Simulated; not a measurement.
Input and command of a plane-wave DFT calculation:

```yaml
crystal:
  lattice:
    - [3.9429690315, 6.8294226952, 6.5099937942]
    - [-7.8859380629, 0.0, 6.5099937942]
    - [3.9429690315, -6.8294226952, 6.5099937942]
  atoms:
    - { symbol: Si, position: [0.4582128813, 0.6248795479, 0.7915462146] }
    - { symbol: Si, position: [0.7915462146, 0.9582128813, 0.1248795479] }
    - { symbol: Si, position: [0.6248795479, 0.7915462146, 0.4582128813] }
    - { symbol: Si, position: [0.6248795479, 0.2915462146, 0.9582128813] }
    - { symbol: Si, position: [0.4582128813, 0.1248795479, 0.2915462146] }
    - { symbol: Si, position: [0.7915462146, 0.4582128813, 0.6248795479] }
    - { symbol: Si, position: [0.1248795479, 0.7915462146, 0.9582128813] }
    - { symbol: Si, position: [0.9582128813, 0.6248795479, 0.2915462146] }
    - { symbol: Si, position: [0.2915462146, 0.9582128813, 0.6248795479] }
    - { symbol: Si, position: [0.9582128813, 0.1248795479, 0.7915462146] }
    - { symbol: Si, position: [0.2915462146, 0.4582128813, 0.1248795479] }
    - { symbol: Si, position: [0.1248795479, 0.2915462146, 0.4582128813] }
    - { symbol: Si, position: [0.2915462146, 0.6248795479, 0.4582128813] }
    - { symbol: Si, position: [0.6248795479, 0.9582128813, 0.7915462146] }
    - { symbol: Si, position: [0.4582128813, 0.7915462146, 0.1248795479] }
    - { symbol: Si, position: [0.4582128813, 0.2915462146, 0.6248795479] }
    - { symbol: Si, position: [0.2915462146, 0.1248795479, 0.9582128813] }
    - { symbol: Si, position: [0.6248795479, 0.4582128813, 0.2915462146] }
    - { symbol: Si, position: [0.9582128813, 0.7915462146, 0.6248795479] }
    - { symbol: Si, position: [0.7915462146, 0.6248795479, 0.9582128813] }
    - { symbol: Si, position: [0.1248795479, 0.9582128813, 0.2915462146] }
    - { symbol: Si, position: [0.7915462146, 0.1248795479, 0.4582128813] }
    - { symbol: Si, position: [0.1248795479, 0.4582128813, 0.7915462146] }
    - { symbol: Si, position: [0.9582128813, 0.2915462146, 0.1248795479] }
    - { symbol: Ge, position: [0.6667867854, 0.8334534521, 0.0001201187] }
    - { symbol: Ge, position: [0.5001201187, 0.6667867854, 0.3334534521] }
    - { symbol: Ge, position: [0.5001201187, 0.1667867854, 0.8334534521] }
    - { symbol: Ge, position: [0.3334534521, 0.0001201187, 0.1667867854] }
    - { symbol: Ge, position: [0.6667867854, 0.3334534521, 0.5001201187] }
    - { symbol: Ge, position: [0.0001201187, 0.6667867854, 0.8334534521] }
    - { symbol: Ge, position: [0.8334534521, 0.5001201187, 0.1667867854] }
    - { symbol: Ge, position: [0.1667867854, 0.8334534521, 0.5001201187] }
    - { symbol: Ge, position: [0.8334534521, 0.0001201187, 0.6667867854] }
    - { symbol: Ge, position: [0.1667867854, 0.3334534521, 0.0001201187] }
    - { symbol: Ge, position: [0.0001201187, 0.1667867854, 0.3334534521] }
    - { symbol: Ge, position: [0.1667867854, 0.5001201187, 0.3334534521] }
    - { symbol: Ge, position: [0.5001201187, 0.8334534521, 0.6667867854] }
    - { symbol: Ge, position: [0.3334534521, 0.6667867854, 0.0001201187] }
    - { symbol: Ge, position: [0.3334534521, 0.1667867854, 0.5001201187] }
    - { symbol: Ge, position: [0.1667867854, 0.0001201187, 0.8334534521] }
    - { symbol: Ge, position: [0.5001201187, 0.3334534521, 0.1667867854] }
    - { symbol: Ge, position: [0.8334534521, 0.6667867854, 0.5001201187] }
    - { symbol: Ge, position: [0.6667867854, 0.5001201187, 0.8334534521] }
    - { symbol: Ge, position: [0.0001201187, 0.8334534521, 0.1667867854] }
    - { symbol: Ge, position: [0.6667867854, 0.0001201187, 0.3334534521] }
    - { symbol: Ge, position: [0.0001201187, 0.3334534521, 0.6667867854] }
    - { symbol: Ge, position: [0.8334534521, 0.1667867854, 0.0001201187] }
  host:
    lattice:
      - [3.9429690315, 0.0, 0.0]
      - [-1.9714845157, 3.4147113476, 0.0]
      - [0.0, 0.0, 6.5099937942]
    atoms:
      - { symbol: Si, position: [0.6666666667, 0.3333333333, 0.8746386438] }
      - { symbol: Si, position: [0.3333333333, 0.6666666667, 0.3746386438] }
      - { symbol: Ge, position: [0.6666666667, 0.3333333333, 0.5003603562] }
      - { symbol: Ge, position: [0.3333333333, 0.6666666667, 0.0003603562] }
basis:
  ecutwfc: 420
  xc_grid: 2
kpoints:
  mp_grid: { grid: [2, 2, 2], shift: [0.5, 0.5, 0.5] }
hamiltonian:
  xc: pbe
scf:
  occupations: { method: gaussian, width: 0.02 }
output:
  forces: true
  stress: false
  eigenvalues: true
  charged_corrections:
    defect_position: [0.33345345, 0.50012012, 0.66678679]
    epsilon: [[14.1613, 0.0, 0.0], [0.0, 14.1613, 0.0], [0.0, 0.0, 15.2743]]
  write_density: true
  write_potential: true
  elf: true
  volumetric_format: npy
relax:
  adjacent_minimum: "off"
  f_tol: 0.025
  max_steps: 45
```

```bash
dft run input.yaml --threads 4 --pin off --max-ram 6144MiB --backend cpu --events-out ev --progress --plain --runs-dir out
```

Processor: Arm Neoverse V2, 4 threads, on a host shared with other jobs.

Q: Estimate time, memory and problem size.

A: About 3 min on 4 threads of Arm Neoverse V2 (shared host), peak memory 2.6 GiB. It solves 256 bands at 2 k points (the mesh reduced by the symmetry that the task leaves, which can be less than the crystal's) with about 20565 plane waves, in 37 SCF iterations over 6 ionic steps.
